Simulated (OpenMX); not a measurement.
# HfS2 (P-3m1) in OpenMX: notebook

One crystal, HfS2, is run at these levels: LDA; tasks: band structure, single point, equation of state.

Everything below comes from runs of OpenMX 3.8.5. Logs are shortened: lines on timing, memory, paths and dates and some standing lists are left out, and cuts for length are marked.

**Measured values to compare with.**

From “Stress-Tuned Optical Transitions in Layered 1T-MX2 (M= Hf, Zr, Sn; X= S, Se) Crystals”, 2022, arxiv:2210.12074, for a bulk crystal of HfS2: band gap 1.96 eV (indirect).

The results are compared with them further down.

### 1 Starting point

The structure is trigonal, space group P-3m1 (No. 164). The conventional cell has a = 3.640 Å, b = 3.640 Å, c = 6.056 Å, α = 90.00°, β = 90.00°, γ = 120.00°. Hf (site symmetry -3m) has 6 S at 2.54 Å as nearest neighbours. S (site symmetry 3m) has 3 Hf at 2.54 Å as nearest neighbours.

The cell is a database's computed one.

### 2 Band structure, LDA

File HfS2.dat:

```
System.CurrrentDirectory             ./
System.Name                          HfS2
DATA.PATH                            ./DFT_DATA13
level.of.stdout                      1
level.of.fileout                     0
Species.Number                       2
<Definition.of.Atomic.Species
  Hf  Hf7.0-s3p2d2f1         Hf_CA13
  S   S7.0-s2p2d1f1          S_CA13
Definition.of.Atomic.Species>

Atoms.Number                         3
Atoms.SpeciesAndCoordinates.Unit     FRAC
<Atoms.SpeciesAndCoordinates
    1  Hf    0.0000000000    0.0000000000    0.0000000000   6.000  6.000
    2  S     0.3333333333    0.6666666667    0.2360479500   3.000  3.000
    3  S     0.6666666667    0.3333333333    0.7639520500   3.000  3.000
Atoms.SpeciesAndCoordinates>

Atoms.UnitVectors.Unit               Ang
<Atoms.UnitVectors
     3.6396641800    0.0000000000    0.0000000000
    -1.8198320900    3.1520416411    0.0000000000
     0.0000000000    0.0000000000    6.0555624700
Atoms.UnitVectors>

scf.XcType                           LDA
scf.SpinPolarization                 off
scf.ElectronicTemperature            580.226
scf.energycutoff                     400.0
scf.maxIter                          100
scf.EigenvalueSolver                 band
scf.Kgrid                            9 9 5
scf.Mixing.Type                      rmm-diisk
scf.Init.Mixing.Weight               0.05
scf.Min.Mixing.Weight                0.001
scf.Max.Mixing.Weight                0.3
scf.Mixing.History                   25
scf.Mixing.StartPulay                8
scf.criterion                        1.0e-8
scf.stress.tensor                    on
MD.Type                              nomd
Band.dispersion                      on
Band.Nkpath                          9
<Band.kpath
   17   0.000000  0.000000  0.000000    0.500000  0.000000  0.000000  G M
   10   0.500000  0.000000  0.000000    0.333333  0.333333  0.000000  M K
   20   0.333333  0.333333  0.000000    0.000000  0.000000  0.000000  K G
    9   0.000000  0.000000  0.000000    0.000000  0.000000  0.500000  G A
   17   0.000000  0.000000  0.500000    0.500000  0.000000  0.500000  A L
   10   0.500000  0.000000  0.500000    0.333333  0.333333  0.500000  L H
   20   0.333333  0.333333  0.500000    0.000000  0.000000  0.500000  H A
    9   0.500000  0.000000  0.500000    0.500000  0.000000  0.000000  L M
    9   0.333333  0.333333  0.000000    0.333333  0.333333  0.500000  K H
Band.kpath>
```

Potentials or basis: OpenMX 2013 LDA set, Hf7.0-s3p2d2f1, S7.0-s2p2d1f1, grid cutoff 400 Ry.

Launch:

```
$ openmx HfS2.dat -nt 1 > HfS2.std
```

HfS2.out:

```text
Required cutoff energy (Ryd) for 3D-grids = 400.0000
      Used cutoff energy (Ryd) for 3D-grids = 360.5149, 360.5149, 390.7132
  Num. of grids of a-, b-, and c-axes = 36, 36, 72

  Num.Grid1.    36
  Num.Grid2.    36
  Num.Grid3.    72

  Cell_Volume =    468.817977367583 (Bohr^3)
  GridVol     =      0.005024198146 (Bohr^3)
  Cell vectors (bohr) of the grid cell (gtv)
    gtv_a =  0.191054666407,  0.000000000000,  0.000000000000
    gtv_b = -0.095527333203,  0.165458194619,  0.000000000000
    gtv_c =  0.000000000000,  0.000000000000,  0.158935469098
    |gtv_a| =  0.191054666407
    |gtv_b| =  0.191054666406
    |gtv_c| =  0.158935469098

***********************************************************

***********************************************************
                  SCF history at MD= 1
***********************************************************

   SCF=   1  NormRD=  1.000000000000  Uele= -19.415523751744
   SCF=   2  NormRD=  1.264925901514  Uele= -19.472722915418
   SCF=   3  NormRD=  1.220890469896  Uele= -19.483326237961
   SCF=   4  NormRD=  0.617282045442  Uele= -19.637231362001
   SCF=   5  NormRD=  0.360988521676  Uele= -19.696865108274
   SCF=   6  NormRD=  0.241836462947  Uele= -19.713649603001
   SCF=   7  NormRD=  0.169064196683  Uele= -19.719517165636
   SCF=   8  NormRD=  0.120026378601  Uele= -19.722498705759
   SCF=   9  NormRD=  0.007205202556  Uele= -19.730293812750
   SCF=  10  NormRD=  0.003538816844  Uele= -19.725982283554
   SCF=  11  NormRD=  0.002435277349  Uele= -19.728090478414
   SCF=  12  NormRD=  0.000105116460  Uele= -19.727204917626
   SCF=  13  NormRD=  0.000006083844  Uele= -19.727179729823
   SCF=  14  NormRD=  0.000000473543  Uele= -19.727178851952
   SCF=  15  NormRD=  0.000000053392  Uele= -19.727178622809
   SCF=  16  NormRD=  0.000000005409  Uele= -19.727178635321
   SCF=  17  NormRD=  0.000000000205  Uele= -19.727178637073

***********************************************************
        Total energy (Hartree) at MD = 1
***********************************************************

  Uele.        -19.727178637073

  Ukin.         22.336463538115
  UH0.        -820.542455518895
  UH1.           0.024069720606
  Una.         -28.093191996748
  Unl.           1.247933977470
  Uxc0.         -8.427231593446
  Uxc1.         -8.427231593446
  Ucore.       766.757613416391
  Uhub.          0.000000000000
  Ucs.           0.000000000000
  Uzs.           0.000000000000
  Uzo.           0.000000000000
  Uef.           0.000000000000
  UvdW           0.000000000000
  Utot.        -75.124030049953

  Note:
[... 19 lines left out ...]
  (see also PRB 72, 045121(2005) for the energy contributions)

  Chemical potential (Hartree)      -0.214864958689

***********************************************************
           Eigenvalues (Hartree) of SCF KS-eq.
***********************************************************

   Chemical Potential (Hatree) =  -0.21486495868885
   Number of States            =  23.99999999999993
   Eigenvalues
              Up-spin           Down-spin

   kloop=0
   k1=  -0.44444 k2=  -0.44445 k3=  -0.40000

    1   -2.52063729021725  -2.52063729021725
    2   -1.36140754511074  -1.36140754511074
    3   -1.35725557778220  -1.35725557778220
    4   -1.35673901335940  -1.35673901335940
    5   -0.66429208599055  -0.66429208599055
    6   -0.64672276093442  -0.64672276093442
[... 10 lines left out ...]
   17   -0.00054880339546  -0.00054880339546
   18    0.02104657468616   0.02104657468616
   [... 48 higher levels ...]

   kloop=1
   k1=  -0.44444 k2=  -0.44445 k3=  -0.20000

    1   -2.52063768686570  -2.52063768686570
    2   -1.36141027783189  -1.36141027783189
    3   -1.35725293547629  -1.35725293547629
    4   -1.35673946644765  -1.35673946644765
    5   -0.66322049572961  -0.66322049572961
    6   -0.64811215845562  -0.64811215845562
[... 10 lines left out ...]
   17    0.00033150641470   0.00033150641470
   18    0.03710560986206   0.03710560986206
   [... 48 higher levels ...]

   [... 200 further k-points ...]

   kloop=202
   k1=   0.00000 k2=  -0.00000 k3=   0.00000

    1   -2.52091012927388  -2.52091012927388
    2   -1.35857203670943  -1.35857203670943
    3   -1.35454780963194  -1.35454780963194
    4   -1.35454777253076  -1.35454777253076
    5   -0.71038274951893  -0.71038274951893
    6   -0.64902519004017  -0.64902519004017
[... 10 lines left out ...]
   17   -0.03126207498370  -0.03126207498370
   18   -0.02576062595033  -0.02576062595033
   [... 48 higher levels ...]

***********************************************************
                   Mulliken populations
***********************************************************

  Total spin moment (muB)   0.000000000

                    Up spin      Down spin     Sum           Diff
      1   Hf      5.785032509  5.785032509  11.570065018   0.000000000
      2    S      3.107483745  3.107483745   6.214967491   0.000000000
      3    S      3.107483745  3.107483745   6.214967491   0.000000000

 Sum of MulP: up   =    12.00000 down          =    12.00000
              total=    24.00000 ideal(neutral)=    24.00000

  Decomposed Mulliken populations

    1   Hf          Up spin      Down spin     Sum           Diff
            multiple
  s           0    0.996985736  0.996985736   1.993971472   0.000000000
   sum over m      0.996985736  0.996985736   1.993971472   0.000000000
  s           1    0.223354282  0.223354282   0.446708564   0.000000000
   sum over m      0.223354282  0.223354282   0.446708564   0.000000000
  s           2    0.009866993  0.009866993   0.019733987   0.000000000
   sum over m      0.009866993  0.009866993   0.019733987   0.000000000
   sum over m+mul  1.230207011  1.230207011   2.460414022   0.000000000
  px          0    0.987260792  0.987260792   1.974521584   0.000000000
  py          0    0.987260870  0.987260870   1.974521740   0.000000000
  pz          0    0.988893771  0.988893771   1.977787542   0.000000000
   sum over m      2.963415433  2.963415433   5.926830866   0.000000000
  px          1    0.098043474  0.098043474   0.196086948   0.000000000
  py          1    0.098043819  0.098043819   0.196087638   0.000000000
  pz          1    0.107241836  0.107241836   0.214483672   0.000000000
   sum over m      0.303329129  0.303329129   0.606658259   0.000000000
   sum over m+mul  3.266744562  3.266744562   6.533489124   0.000000000
  d3z^2-r^2   0    0.165643496  0.165643496   0.331286991   0.000000000
  dx^2-y^2    0    0.221274518  0.221274518   0.442549035   0.000000000
  dxy         0    0.221273834  0.221273834   0.442547667   0.000000000
  dxz         0    0.261359177  0.261359177   0.522718354   0.000000000
  dyz         0    0.261359036  0.261359036   0.522718071   0.000000000
   sum over m      1.130910059  1.130910059   2.261820119   0.000000000
  d3z^2-r^2   1   -0.009992159 -0.009992159  -0.019984317   0.000000000
  dx^2-y^2    1   -0.006670244 -0.006670244  -0.013340487   0.000000000
  dxy         1   -0.006670214 -0.006670214  -0.013340428   0.000000000
  dxz         1   -0.002461846 -0.002461846  -0.004923691   0.000000000
  dyz         1   -0.002461871 -0.002461871  -0.004923743   0.000000000
   sum over m     -0.028256333 -0.028256333  -0.056512666   0.000000000
   sum over m+mul  1.102653726  1.102653726   2.205307453   0.000000000
  f5z^2-3r^2  0    0.013731925  0.013731925   0.027463850   0.000000000
  f5xz^2-xr^2 0    0.029758421  0.029758421   0.059516843   0.000000000
  f5yz^2-yr^2 0    0.029758468  0.029758468   0.059516936   0.000000000
  fzx^2-zy^2  0    0.032096997  0.032096997   0.064193995   0.000000000
  fxyz        0    0.032096922  0.032096922   0.064193845   0.000000000
  fx^3-3*xy^2 0    0.025610055  0.025610055   0.051220111   0.000000000
  f3yx^2-y^3  0    0.022374420  0.022374420   0.044748841   0.000000000
   sum over m      0.185427210  0.185427210   0.370854419   0.000000000
   sum over m+mul  0.185427210  0.185427210   0.370854419   0.000000000

    2    S          Up spin      Down spin     Sum           Diff
            multiple
  s           0    0.911351930  0.911351930   1.822703860   0.000000000
   sum over m      0.911351930  0.911351930   1.822703860   0.000000000
  s           1   -0.005630169 -0.005630169  -0.011260337   0.000000000
   sum over m     -0.005630169 -0.005630169  -0.011260337   0.000000000
   sum over m+mul  0.905721761  0.905721761   1.811443522   0.000000000
  px          0    0.718462045  0.718462045   1.436924089   0.000000000
  py          0    0.718462183  0.718462183   1.436924366   0.000000000
  pz          0    0.730440609  0.730440609   1.460881217   0.000000000
   sum over m      2.167364836  2.167364836   4.334729673   0.000000000
  px          1   -0.002204831 -0.002204831  -0.004409662   0.000000000
  py          1   -0.002204870 -0.002204870  -0.004409740   0.000000000
  pz          1    0.003240409  0.003240409   0.006480817   0.000000000
   sum over m     -0.001169293 -0.001169293  -0.002338585   0.000000000
   sum over m+mul  2.166195544  2.166195544   4.332391088   0.000000000
  d3z^2-r^2   0    0.010625438  0.010625438   0.021250875   0.000000000
  dx^2-y^2    0    0.007952283  0.007952283   0.015904567   0.000000000
  dxy         0    0.007952258  0.007952258   0.015904515   0.000000000
  dxz         0    0.010673085  0.010673085   0.021346171   0.000000000
  dyz         0    0.010673089  0.010673089   0.021346177   0.000000000
   sum over m      0.047876153  0.047876153   0.095752305   0.000000000
   sum over m+mul  0.047876153  0.047876153   0.095752305   0.000000000
  f5z^2-3r^2  0    0.003726286  0.003726286   0.007452572   0.000000000
  f5xz^2-xr^2 0   -0.003684492 -0.003684492  -0.007368983   0.000000000
  f5yz^2-yr^2 0   -0.003684581 -0.003684581  -0.007369162   0.000000000
  fzx^2-zy^2  0    0.000745595  0.000745595   0.001491191   0.000000000
  fxyz        0    0.000745472  0.000745472   0.001490944   0.000000000
  fx^3-3*xy^2 0   -0.010750710 -0.010750710  -0.021501420   0.000000000
  f3yx^2-y^3  0    0.000592717  0.000592717   0.001185434   0.000000000
   sum over m     -0.012309712 -0.012309712  -0.024619424   0.000000000
   sum over m+mul -0.012309712 -0.012309712  -0.024619424   0.000000000

    3    S          Up spin      Down spin     Sum           Diff
            multiple
  s           0    0.911351930  0.911351930   1.822703860   0.000000000
   sum over m      0.911351930  0.911351930   1.822703860   0.000000000
  s           1   -0.005630169 -0.005630169  -0.011260337   0.000000000
   sum over m     -0.005630169 -0.005630169  -0.011260337   0.000000000
   sum over m+mul  0.905721761  0.905721761   1.811443522   0.000000000
  px          0    0.718462045  0.718462045   1.436924089   0.000000000
  py          0    0.718462183  0.718462183   1.436924366   0.000000000
  pz          0    0.730440609  0.730440609   1.460881217   0.000000000
   sum over m      2.167364836  2.167364836   4.334729673   0.000000000
  px          1   -0.002204831 -0.002204831  -0.004409662   0.000000000
  py          1   -0.002204870 -0.002204870  -0.004409740   0.000000000
  pz          1    0.003240409  0.003240409   0.006480817   0.000000000
   sum over m     -0.001169293 -0.001169293  -0.002338585   0.000000000
   sum over m+mul  2.166195544  2.166195544   4.332391088   0.000000000
  d3z^2-r^2   0    0.010625438  0.010625438   0.021250875   0.000000000
  dx^2-y^2    0    0.007952283  0.007952283   0.015904567   0.000000000
  dxy         0    0.007952258  0.007952258   0.015904515   0.000000000
  dxz         0    0.010673085  0.010673085   0.021346171   0.000000000
  dyz         0    0.010673089  0.010673089   0.021346177   0.000000000
   sum over m      0.047876153  0.047876153   0.095752305   0.000000000
   sum over m+mul  0.047876153  0.047876153   0.095752305   0.000000000
  f5z^2-3r^2  0    0.003726286  0.003726286   0.007452572   0.000000000
  f5xz^2-xr^2 0   -0.003684492 -0.003684492  -0.007368983   0.000000000
  f5yz^2-yr^2 0   -0.003684581 -0.003684581  -0.007369162   0.000000000
  fzx^2-zy^2  0    0.000745595  0.000745595   0.001491191   0.000000000
  fxyz        0    0.000745472  0.000745472   0.001490944   0.000000000
  fx^3-3*xy^2 0   -0.010750710 -0.010750710  -0.021501420   0.000000000
  f3yx^2-y^3  0    0.000592717  0.000592717   0.001185434   0.000000000
   sum over m     -0.012309712 -0.012309712  -0.024619424   0.000000000
   sum over m+mul -0.012309712 -0.012309712  -0.024619424   0.000000000

***********************************************************
       xyz-coordinates (Ang) and forces (Hartree/Bohr)
***********************************************************

<coordinates.forces
  3
    1    Hf     0.00000   0.00000   0.00000  -0.000000000038  0.000000000000 -0.000000000000
    2     S    -0.00000   2.10136   1.42940   0.000000000303  0.000050620274 -0.001899287370
    3     S     1.81983   1.05068   4.62616  -0.000000000264 -0.000050620275  0.001899287370
coordinates.forces>

***********************************************************
       Fractional coordinates of the final structure
***********************************************************

     1     Hf     0.00000000000000   0.00000000000000   0.00000000000000
     2      S     0.33333333330000   0.66666666670000   0.23604795000000
     3      S     0.66666666670000   0.33333333330000   0.76395205000000
```

Run time: 3.3 min. Hardware: 1 thread of Intel Xeon 6975P-C (Granite Rapids), shared host; peak memory 0.86 GiB.

What came out:

* Free energy: -2044.2290 eV
* Pressure: -3.7 GPa
* Largest force: 0.098 eV/Å
* Band gap on the k mesh: 1.06 eV, indirect (least direct gap 1.79 eV)
* Band gap along the path: 1.03 eV, indirect (least direct gap 1.81 eV)
* Mulliken charges: Hf +0.43; S -0.21 e

Forces on the atoms (eV/Å):
```
Hf   0.000  0.000  0.000
S    0.000  0.003 -0.098
S    0.000 -0.003  0.098
```

Levels at the corners of the path, in eV from the valence-band top:
| point | band 10 | band 11 | band 12 | band 13 | band 14 | band 15 |
| --- | --- | --- | --- | --- | --- | --- |
| Γ | -0.08 | -0.06 | -0.06 | 1.85 | 1.85 | 2.52 |
| M | -2.42 | -1.76 | -1.23 | 1.19 | 3.83 | 3.86 |
| K | -2.03 | -2.03 | -1.62 | 2.42 | 3.57 | 3.57 |
| Γ | -0.08 | -0.06 | -0.06 | 1.85 | 1.85 | 2.52 |
| A | -1.67 | -0.14 | -0.14 | 1.81 | 1.81 | 2.78 |
| L | -2.30 | -1.06 | -0.89 | 1.03 | 3.82 | 3.89 |
| H | -2.04 | -1.76 | -1.76 | 2.57 | 3.27 | 3.27 |
| A|L | -1.67 | -0.14 | -0.14 | 1.81 | 1.81 | 2.78 |
| M|K | -2.42 | -1.76 | -1.23 | 1.19 | 3.83 | 3.86 |
| H | -2.04 | -1.76 | -1.76 | 2.57 | 3.27 | 3.27 |

Caveat: Mulliken charges move with the basis; spin-orbit coupling is left out, which moves the levels of the heavy elements; the basis of atomic orbitals isn't converged, which shifts pressures, moduli and gaps.

### 3 Single point, LDA, 23.16 Å³/atom

HfS2.dat, as its differences from that of step 2:

```diff
@@ -40,16 +40,2 @@
 scf.criterion                        1.0e-8
-scf.stress.tensor                    on
 MD.Type                              nomd
-Band.dispersion                      on
-Band.Nkpath                          9
-<Band.kpath
-   17   0.000000  0.000000  0.000000    0.500000  0.000000  0.000000  G M
-   10   0.500000  0.000000  0.000000    0.333333  0.333333  0.000000  M K
-   20   0.333333  0.333333  0.000000    0.000000  0.000000  0.000000  K G
-    9   0.000000  0.000000  0.000000    0.000000  0.000000  0.500000  G A
-   17   0.000000  0.000000  0.500000    0.500000  0.000000  0.500000  A L
-   10   0.500000  0.000000  0.500000    0.333333  0.333333  0.500000  L H
-   20   0.333333  0.333333  0.500000    0.000000  0.000000  0.500000  H A
-    9   0.500000  0.000000  0.500000    0.500000  0.000000  0.000000  L M
-    9   0.333333  0.333333  0.000000    0.333333  0.333333  0.500000  K H
-Band.kpath>
```

Potentials or basis: OpenMX 2013 LDA set, Hf7.0-s3p2d2f1, S7.0-s2p2d1f1, fixed grid of 36 × 36 × 72 points.

Launch:

```
$ openmx HfS2.dat -nt 1 > HfS2.std
```

Wall time 2.7 min (1 thread of Intel Xeon 6975P-C (Granite Rapids), shared host); peak memory 0.86 GiB.

Results (log left out):

| Item | Value |
| --- | --- |
| Free energy | -2044.2290 eV |
| Largest force | 0.098 eV/Å |
| Band gap on the k mesh | 1.06 eV, indirect (least direct gap 1.79 eV) |
| Mulliken charges | Hf +0.43; S -0.21 e |

Caveat: Mulliken charges move with the basis; spin-orbit coupling is left out, which moves the levels of the heavy elements; an odd mesh through Γ misses points on the zone boundary, where band edges often lie; the basis of atomic orbitals isn't converged, which shifts pressures, moduli and gaps.

### 4 Single point, LDA, 22.69 Å³/atom (volume scaled by 0.98)

HfS2.dat, as its differences from that of step 3:

```diff
@@ -21,5 +21,5 @@
 <Atoms.UnitVectors
-     3.6396641800    0.0000000000    0.0000000000
-    -1.8198320900    3.1520416411    0.0000000000
-     0.0000000000    0.0000000000    6.0555624700
+     3.6152361676    0.0000000000    0.0000000000
+    -1.8076180838    3.1308863618    0.0000000000
+     0.0000000000    0.0000000000    6.0149198866
 Atoms.UnitVectors>
@@ -29,3 +29,2 @@
 scf.ElectronicTemperature            580.226
-scf.energycutoff                     400.0
 scf.maxIter                          100
@@ -41 +40,3 @@
 MD.Type                              nomd
+scf.Ngrid                            36 36 72
+scf.energycutoff                     400.0
```

Launch:

```
$ openmx HfS2.dat -nt 1 > HfS2.std
```

Run time: 2.8 min. Hardware: 1 thread of Intel Xeon 6975P-C (Granite Rapids), shared host; peak memory 0.86 GiB.

It converged, with:

```yaml
Free_energy: -2044.2528 eV
Largest_force: 0.151 eV/Å
Band_gap_on_the_k_mesh: 1.04 eV, indirect (least direct gap 1.79 eV)
Mulliken_charges: Hf +0.42; S -0.21 e
```

Caveat: Mulliken charges move with the basis; spin-orbit coupling is left out, which moves the levels of the heavy elements; an odd mesh through Γ misses points on the zone boundary, where band edges often lie; the basis of atomic orbitals isn't converged, which shifts pressures, moduli and gaps.

(Continued in part 2 of 2.)
